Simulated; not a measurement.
Input and command of a calculation (plane waves; scalar-relativistic PAW potentials unless the input names others):

```yaml
crystal:
  lattice:
    - [1.9753106396, 1.1404461295, 6.5186580504]
    - [-1.9753106396, 1.1404461295, 6.5186580504]
    - [0.0, -2.280892259, 6.5186580504]
  atoms:
    - { symbol: In, position: [0.6231240318, 0.6231240318, 0.6231240318] }
    - { symbol: Ga, position: [0.125801117, 0.125801117, 0.125801117] }
    - { symbol: As, position: [0.0063082932, 0.0063082932, 0.0063082932] }
    - { symbol: As, position: [0.4947675579, 0.4947675579, 0.4947675579] }
basis:
  ecutwfc: 420
kpoints:
  mp_grid: { grid: [12, 12, 12] }
hamiltonian:
  xc: pbesol
scf:
  occupations: { method: gaussian, width: 5.0 }
  max_iter: 100
output:
  forces: true
  eigenvalues: true
  stress: true
```

```bash
dft run input.yaml --threads 1 --pin off --max-ram 2560MiB --backend cpu --events-out ev --progress --plain --runs-dir out
```

Abridged log:
```
Basis set: ecut = 420 eV, 1737 PW (Γ), FFT grids on a1−a3, a2−a3, a3, exchange–correlation on 54×54×96 points (8 copies of the dense FFT grid, shifted against one another)
Bands: 65, of which v1, the nominal top of the filled ones, is band 28 counted from 1 (27 counted from 0)
Symmetry: 6 space group operations
k-points: 189 of 1728 (time reversal used)
SCF iter   1: F=—  HF=-18903.538742 eV  |F-HF|=—  |Δ(HF+E_count)|=         —  Δρ=1.89e-2  dr2=6.17e-1  ethr=1.77e-3  ⟨swp⟩=10.1  Hψ=80850  notcnv=0
SCF iter   2: F=—  HF=-18903.375833 eV  |F-HF|=—  |Δ(HF+E_count)|=   1.63e-1  Δρ=4.25e-3  dr2=1.55e-2  ethr=1.10e-3  ⟨swp⟩=1.0  Hψ=14175  notcnv=0
SCF iter   3: F=—  HF=-18903.377333 eV  |F-HF|=—  |Δ(HF+E_count)|=   1.50e-3  Δρ=2.02e-3  dr2=4.37e-3  ethr=2.77e-5  ⟨swp⟩=2.3  Hψ=17214  notcnv=0
SCF iter   4: F=—  HF=-18903.377966 eV  |F-HF|=—  |Δ(HF+E_count)|=   6.33e-4  Δρ=7.64e-4  dr2=6.65e-4  ethr=7.81e-6  ⟨swp⟩=2.4  Hψ=17790  notcnv=0
SCF iter   5: F=—  HF=-18903.377827 eV  |F-HF|=—  |Δ(HF+E_count)|=   1.39e-4  Δρ=2.70e-4  dr2=7.14e-5  ethr=1.19e-6  ⟨swp⟩=2.0  Hψ=16710  notcnv=0
SCF iter   6: F=—  HF=-18903.377846 eV  |F-HF|=—  |Δ(HF+E_count)|=   1.88e-5  Δρ=1.32e-4  dr2=1.72e-5  ethr=1.27e-7  ⟨swp⟩=2.5  Hψ=18293  notcnv=0
SCF iter   7: F=—  HF=-18903.377839 eV  |F-HF|=—  |Δ(HF+E_count)|=   6.38e-6  Δρ=5.35e-5  dr2=2.81e-6  ethr=3.08e-8  ⟨swp⟩=2.0  Hψ=15785  notcnv=0
SCF iter   8: F=—  HF=-18903.377839 eV  |F-HF|=—  |Δ(HF+E_count)|=   4.08e-7  Δρ=1.85e-5  dr2=5.77e-7  ethr=5.01e-9  ⟨swp⟩=3.0  Hψ=19133  notcnv=0
SCF iter   9: F=-18903.377839 eV  HF=-18903.377839 eV  |F-HF|=5.84e-8  |Δ(HF+E_count)|=   3.41e-8  Δρ=5.68e-6  dr2=9.74e-8  ethr=1.79e-10  ⟨swp⟩=9.0  Hψ=57230  notcnv=0
SCF 1 converged in 9 iterations: F = -18903.377839 eV  dr2 = 9.74e-8
SCF converged after 9 iterations
Free energy (F): -18903.377839 eV
Harris-Foulkes:  -18903.377839 eV  (|F-HF|=5.84e-8)
Internal energy: -18883.227498 eV  (E = F + TS)
E sigma→0 (E₀):  -18893.302668 eV
Entropy (-TS):   -20.150341 eV (-5037.585 meV/atom)
Fermi energy:    9.863517 eV
--- Forces (eV/Å), atoms counted from 1 ---
  atom   1  In     0.00000000     0.00000000    -0.64421839
  atom   2  Ga     0.00000000     0.00000000     0.53791840
  atom   3  As     0.00000000     0.00000000     0.66240281
  atom   4  As     0.00000000     0.00000000    -0.55610071
--- Stress (GPa, compression-positive) ---
       26.265855       0.000000       0.000000
        0.000000      26.265855       0.000000
        0.000000       0.000000      27.725994
  P = ⅓ Tr σ = 26.7526 GPa (267.526 kbar)
```

Problem. What is wrong with this input?

Solution. The fault is a smearing of electronvolts (scf.occupations: {"method": "gaussian", "width": 0.1} → {"method": "gaussian", "width": 5.0}, the first being the value of the sound run). Setting it back cures it. The run converged all the same, with an energy at zero smearing 456 meV/atom above the reference's, pressure 26.75 GPa, largest force 0.662 eV/Å, gap on the mesh 0.65 eV, so convergence alone doesn't show that an input is right. A reference run on usual settings, whose relaxation ended at this geometry, converged, and the end of its own relaxation has pressure 12.00 GPa, largest force 0.004 eV/Å, gap on the mesh 0.33 eV (its cell was held, or driven to that pressure on purpose).

The run took 33 s on 1 thread of AMD EPYC 9R45 96-Core Processor (Zen 5) (shared host), peak memory 1.1 GiB.